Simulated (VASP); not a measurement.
# AgI (P4/nmm) in VASP: notebook

Aim: see how the results for AgI move with the level of theory and the settings. Levels: PBE, PBEsol. Tasks: single point.

Everything below comes from runs of VASP 6.6.1. Logs are shortened: lines on timing, memory, paths and dates and some standing lists are left out, and cuts for length are marked.

**1. The structure**

Symmetry: P4/nmm, No. 129, tetragonal system. The conventional cell has a = 4.388 Å, b = 4.388 Å, c = 6.521 Å, α = 90.00°, β = 90.00°, γ = 90.00°. Ag (site symmetry -4m2) has 4 I at 2.85 Å and 4 Ag at 3.10 Å as nearest neighbours. Around I (site symmetry 4mm) lie 4 Ag at 2.85 Å.

Measurements of this composition are mostly on another form, of space group No. 229.

**2. Single point, PBE**

INCAR

```
  ALGO = Normal
  EDIFF = 1E-7
  ENCUT = 520
  GGA = PE
  ISIF = 2
  ISMEAR = -5
  LASPH = True
  LCHARG = False
  LREAL = False
  LWAVE = False
  NBANDS = 26
  NELM = 100
  PREC = Accurate
  SIGMA = 0.1
```

KPOINTS

```
k-points
0
Gamma
  4 4 2
```

POSCAR

```
AgI
1.0
    4.3878617290      0.0000000000      0.0000000000
    0.0000000000      4.3878617290      0.0000000000
    0.0000000000      0.0000000000      6.5212642968
Ag I
2 2
Direct
    0.0000000000      0.0000000000      0.0000000000
    0.5000000000      0.5000000000      0.0000000000
    0.0000000000      0.5000000000      0.7208167600
    0.5000000000      0.0000000000      0.2791832400
```

Potentials or basis: VASP PAW PBE potentials, release 64 (Ag, I).

Launch:

```sh
$ cat potpaw_PBE.64/Ag/POTCAR potpaw_PBE.64/I/POTCAR > POTCAR
$ mpirun -np 1 vasp_std > vasp.out
```

OUTCAR:

```text
EDIFF = 1E-7
   ENCUT = 520
   GGA = PE
   ISIF = 2
   ISMEAR = -5
   LASPH = True
   LREAL = False
   NELM = 100
   PREC = Accurate

 ion  position               nearest neighbor table
   1  0.000  0.000  0.000-   3 2.85   4 2.85   3 2.85   4 2.85   2 3.10   2 3.10   2 3.10   2 3.10

   2  0.500  0.500  0.000-   3 2.85   4 2.85   4 2.85   3 2.85   1 3.10   1 3.10   1 3.10   1 3.10

   3  0.000  0.500  0.721-   1 2.85   2 2.85   1 2.85   2 2.85
   4  0.500  0.000  0.279-   1 2.85   2 2.85   2 2.85   1 2.85

  LATTYP: Found a simple tetragonal cell.
 ALAT       =     4.3878617290
 C/A-ratio  =     1.4862055141

  Lattice vectors:

 A1 = (   4.3878617290,   0.0000000000,   0.0000000000)
 A2 = (   0.0000000000,   4.3878617290,   0.0000000000)
 A3 = (   0.0000000000,   0.0000000000,   6.5212642968)

Analysis of symmetry for initial positions (statically):
=====================================================================
 Subroutine PRICEL returns:
 Original cell was already a primitive cell.

 Routine SETGRP: Setting up the symmetry group for a
 simple tetragonal supercell.

 Subroutine GETGRP returns: Found 16 space group operations
 (whereof  8 operations were pure point group operations)
 out of a pool of 16 trial point group operations.

The static configuration has the point symmetry D_2d.
 The point group associated with its full space group is D_4h.

Analysis of symmetry for dynamics (positions and initial velocities):
=====================================================================
 Subroutine PRICEL returns:
 Original cell was already a primitive cell.

 Routine SETGRP: Setting up the symmetry group for a
 simple tetragonal supercell.

 Subroutine GETGRP returns: Found 16 space group operations
 (whereof  8 operations were pure point group operations)
 out of a pool of 16 trial point group operations.

The dynamic configuration has the point symmetry D_2d.
 The point group associated with its full space group is D_4h.

 Subroutine INISYM returns: Found 16 space group operations
 (whereof  8 operations are pure point group operations),
 and found     1 'primitive' translations

----------------------------------------------------------------------------------------

                                     Primitive cell

  volume of cell :     125.5561

  direct lattice vectors                    reciprocal lattice vectors
     4.387861729  0.000000000  0.000000000     0.227901439  0.000000000  0.000000000
     0.000000000  4.387861729  0.000000000     0.000000000  0.227901439  0.000000000
     0.000000000  0.000000000  6.521264297     0.000000000  0.000000000  0.153344498

  length of vectors
     4.387861729  4.387861729  6.521264297     0.227901439  0.227901439  0.153344498

  position of ions in fractional coordinates (direct lattice)
     0.000000000  0.000000000  0.000000000
     0.500000000  0.500000000  0.000000000
     0.000000000  0.500000000  0.720816760
     0.500000000  0.000000000  0.279183240

  ion indices of the primitive-cell ions
   primitive index   ion index
                 1           1
                 2           2
                 3           3
                 4           4

----------------------------------------------------------------------------------------

 KPOINTS: k-points

Automatic generation of k-mesh.
 Grid dimensions read from file:
 generate k-points for:    4    4    2

 Generating k-lattice:

  Cartesian coordinates                     Fractional coordinates (reciprocal lattice)
     0.056975360  0.000000000  0.000000000     0.250000000  0.000000000  0.000000000
     0.000000000  0.056975360  0.000000000     0.000000000  0.250000000  0.000000000
     0.000000000  0.000000000  0.076672249     0.000000000  0.000000000  0.500000000

  Length of vectors
     0.056975360  0.056975360  0.076672249

  Shift w.r.t. Gamma in fractional coordinates (k-lattice)
     0.000000000  0.000000000  0.000000000

 TETIRR: Found     48 inequivalent tetrahedra from      192

 Subroutine IBZKPT returns following result:
 ===========================================

 Found     12 irreducible k-points:

 Following reciprocal coordinates:
            Coordinates               Weight
  0.000000  0.000000  0.000000      1.000000
  0.250000  0.000000  0.000000      4.000000
  0.500000  0.000000  0.000000      2.000000
  0.250000  0.250000  0.000000      4.000000
  0.500000  0.250000  0.000000      4.000000
  0.500000  0.500000  0.000000      1.000000
  0.000000  0.000000  0.500000      1.000000
  0.250000  0.000000  0.500000      4.000000
  0.500000  0.000000  0.500000      2.000000
  0.250000  0.250000  0.500000      4.000000
  0.500000  0.250000  0.500000      4.000000
  0.500000  0.500000  0.500000      1.000000
   k-points           NKPTS =     12   k-points in BZ     NKDIM =     12   number of bands    NBANDS=     26
   number of dos      NEDOS =    301   number of ions     NIONS =      4
   total plane-waves  NPLWV =  64800
   dimension x,y,z NGX =    36 NGY =   36 NGZ =   50
   dimension x,y,z NGXF=    72 NGYF=   72 NGZF=  100
   ions per type =               2   2
   NGX,Y,Z   is equivalent  to a cutoff of  13.64, 13.64, 12.75 a.u.
   NGXF,Y,Z  is equivalent  to a cutoff of  27.28, 27.28, 25.49 a.u.
 SYSTEM =  unknown system
   PREC   = accura    normal or accurate (medium, high low for compatibility)
   ISTART =      0    job   : 0-new  1-cont  2-samecut
   ICHARG =      2    charge: 1-file 2-atom 10-const
   ISPIN  =      1    spin polarized calculation?
   LNONCOLLINEAR =      F non collinear calculations
   LSORBIT =      F    spin-orbit coupling
   LASPH  =      T    aspherical Exc in radial PAW
   ENCUT  =  520.0 eV  38.22 Ry    6.18 a.u.   8.16  8.16 12.13*2*pi/ulx,y,z
   NELM   =    100;   NELMIN=  2; NELMDL= -5     # of ELM steps
   EDIFF  = 0.1E-06   stopping-criterion for ELM
   LREAL  =      F    real-space projection
   EDIFFG = 0.1E-05   stopping-criterion for IOM
   NSW    =      0    number of steps for IOM
   IBRION =     -1    ionic relax: 0-MD 1-quasi-New 2-CG
   NFREE  =      0    steps in history (QN), initial steepest desc. (CG)
   ISIF   =      2    stress and relaxation
   ISYM   =      2    0-nonsym 1-usesym 2-fastsym
   POTIM  = 0.5000    time-step for ionic-motion
   TEBEG  =    0.0;   TEEND  =   0.0 temperature during run
   PSTRESS=    0.0 pullay stress
   NELECT =      36.0000    total number of electrons
   NUPDOWN=      -1.0000    fix difference up-down
   EMIN   =  10.00;   EMAX   =-10.00  energy-range for DOS
   EFERMI =   0.00;   METHOD = LEGACY
   ISMEAR =    -5;   SIGMA  =   0.10  broadening in eV -4-tet -1-fermi 0-gaus
   EFERMI_NEDOS =   21; number of points for ismear=-14 and -15
   IALGO  =     38    algorithm
   IMIX   =      4    mixing-type and parameters
     AMIX     =   0.40;   BMIX     =  1.00
     AMIX_MAG =   1.60;   BMIX_MAG =  1.00
  volume/ion in A,a.u.               =      31.39       211.82
  Fermi-wavevector in a.u.,A,eV,Ry     =   1.079518  2.039993 15.855665  1.165359
  Thomas-Fermi vector in A             =   2.215485
   LORBIT       =      0    0 simple, 1 ext, 2 COOP (PROOUT), +10 PAW based schemes
   GGA     = PE    functional components
   LHFCALC =     F    Hartree Fock is set to
   AEXX    =    0.0000 exact exchange contribution
   IVDW    =     0    specifies the selected vdW correction
   LEPSILON=     F    determine dielectric tensor
   LRPA    =     F    only Hartree local field effects (RPA)
 non-spin polarized calculation
 Fermi weights with tetrahedron method with Bloechl corrections
  energy-cutoff  :      520.00
  volume of cell :      125.56
 maximum number of plane-waves:      3400
 NGX is ok and might be reduce to    36
   NGX = 17   NGY = 17   NGZ = 25

 number of electron      36.0000012 magnetization

 Free energy of the ion-electron system (eV)
  ---------------------------------------------------
  ext. energy  EPLUGINS =         0.00000000
  ---------------------------------------------------
  free energy    TOTEN  =        -9.37828612 eV

  energy without entropy =       -9.37828612  energy(sigma->0) =       -9.37828612

 E-fermi :   3.8789     XC(G=0):  -8.8917

 val. band max:        3.8692115330   @ k =   0.0000   0.0000   0.0000
 cond. band min:       5.3275022305   @ k =   0.0000   0.0000   0.0000
 fundamental gap:      1.4582906975
 Fermi energy:         3.8788600238

 k-point     1 :       0.0000    0.0000    0.0000
  band No.  band energies     occupation
      1      -8.9926      2.00000
      2      -8.4928      2.00000
      3      -1.2539      2.00000
      4      -0.7367      2.00000
      5      -0.5793      2.00000
      6      -0.5793      2.00000
[... 18 lines left out ...]
     25      12.7340      0.00000
     26      13.0375      0.00000

 k-point     2 :       0.2500    0.0000    0.0000
  band No.  band energies     occupation
      1      -8.8562      2.00000
      2      -8.4953      2.00000
      3      -0.9072      2.00000
      4      -0.5816      2.00000
      5      -0.5542      2.00000
      6      -0.5351      2.00000
[... 18 lines left out ...]
     25      11.8562      0.00000
     26      12.4761      0.00000

 k-point     3 :       0.5000    0.0000    0.0000
  band No.  band energies     occupation
      1      -8.6064      2.00000
      2      -8.6064      2.00000
      3      -0.5768      2.00000
      4      -0.5768      2.00000
      5      -0.2438      2.00000
      6      -0.2438      2.00000
[... 224 lines left out ...]
 k-point    11 :       0.5000    0.2500    0.5000
  band No.  band energies     occupation
      1      -8.5362      2.00000
      2      -8.5362      2.00000
      3      -0.6776      2.00000
      4      -0.6776      2.00000
      5      -0.2178      2.00000
      6      -0.2178      2.00000
[... 18 lines left out ...]
     25      11.9260      0.00000
     26      11.9260      0.00000

 k-point    12 :       0.5000    0.5000    0.5000
  band No.  band energies     occupation
      1      -8.4675      2.00000
      2      -8.4675      2.00000
      3      -0.8250      2.00000
      4      -0.8250      2.00000
      5      -0.0841      2.00000
      6      -0.0841      2.00000
[... 18 lines left out ...]
     25      10.6824      0.00000
     26      10.6824      0.00000

------------------------ aborting loop because EDIFF is reached ----------------------------------------

  FORCE on cell =-STRESS in cart. coord.  units (eV):
  Direction    XX          YY          ZZ          XY          YZ          ZX
  --------------------------------------------------------------------------------------
  -------------------------------------------------------------------------------------
  Total        2.2477138      2.2477138      2.3141102      0.0000000      0.0000000      0.0000000
  in kB       28.6822974     28.6822974     29.5295581      0.0000000      0.0000000      0.0000000
  external PRESSURE =      28.9647176 kB  Pullay stress =       0.0000000 kB

 VOLUME and BASIS-vectors are now :
 -----------------------------------------------------------------------------
  energy-cutoff  :      520.00
  volume of cell :      125.56
      direct lattice vectors                 reciprocal lattice vectors
     4.387861729  0.000000000  0.000000000     0.227901439  0.000000000  0.000000000
     0.000000000  4.387861729  0.000000000     0.000000000  0.227901439  0.000000000
     0.000000000  0.000000000  6.521264297     0.000000000  0.000000000  0.153344498

 POSITION                                       TOTAL-FORCE (eV/Angst)
 -----------------------------------------------------------------------------------
      0.00000      0.00000      0.00000        -0.000000      0.000000      0.000000
      2.19393      2.19393      0.00000         0.000000      0.000000      0.000000
      0.00000      2.19393      4.70064        -0.000000     -0.000000     -0.451720
      2.19393      0.00000      1.82063        -0.000000      0.000000      0.451720
 -----------------------------------------------------------------------------------
    total drift:                                0.000000      0.000000     -0.000000

  FREE ENERGIE OF THE ION-ELECTRON SYSTEM (eV)
  ---------------------------------------------------
  free  energy   TOTEN  =        -9.3782861203 eV

  energy  without entropy=       -9.3782861203  energy(sigma->0) =       -9.37828612
```

Run time: 29 s. Hardware: 1 thread of Intel Xeon 6975P-C (Granite Rapids), shared host; peak memory 0.25 GiB.

Results:

| Quantity | Value |
| --- | --- |
| Free energy | -9.3783 eV |
| Pressure | 2.9 GPa |
| Largest force | 0.452 eV/Å |
| Band gap on the k mesh | 1.46 eV, direct |

Forces in eV/Å, atoms in the order of the input:
```
Ag   0.000  0.000  0.000
Ag   0.000  0.000  0.000
I    0.000  0.000 -0.452
I    0.000  0.000  0.452
```

Levels at points of the mesh, in eV from the valence-band top:
```
           k point  band 14  band 15  band 16  band 17  band 18  band 19  band 20  band 21  band 22  band 23
(0.00, 0.00, 0.00)    -1.74    -1.74    -0.70     0.00     0.00     1.46     3.96     4.10     5.35     5.35
(0.50, 0.00, 0.00)    -3.26    -1.44    -1.44    -0.60    -0.60     3.72     3.72     5.32     5.32     7.17
(0.50, 0.50, 0.00)    -2.03    -2.01    -2.01    -1.83    -1.83     3.34     3.34     3.38     3.38     9.52
(0.00, 0.00, 0.50)    -1.42    -1.42    -1.41    -0.47    -0.47     3.05     4.00     4.29     5.02     5.99
(0.50, 0.00, 0.50)    -3.26    -0.71    -0.71    -0.56    -0.56     2.57     2.57     5.99     5.99     6.56
(0.50, 0.50, 0.50)    -2.56    -2.27    -2.27    -1.61    -1.61     4.62     4.62     4.73     4.73     6.64
```

Caveat: the k mesh is coarse (spacing up to 0.48 Å⁻¹), so the values aren't converged; spin-orbit coupling is left out, which moves the levels of the heavy elements; this functional lacks dispersion, which binds the layers, so the pressure and a relaxed spacing across them are unreliable.

(Part 1 of 2 ends here.)
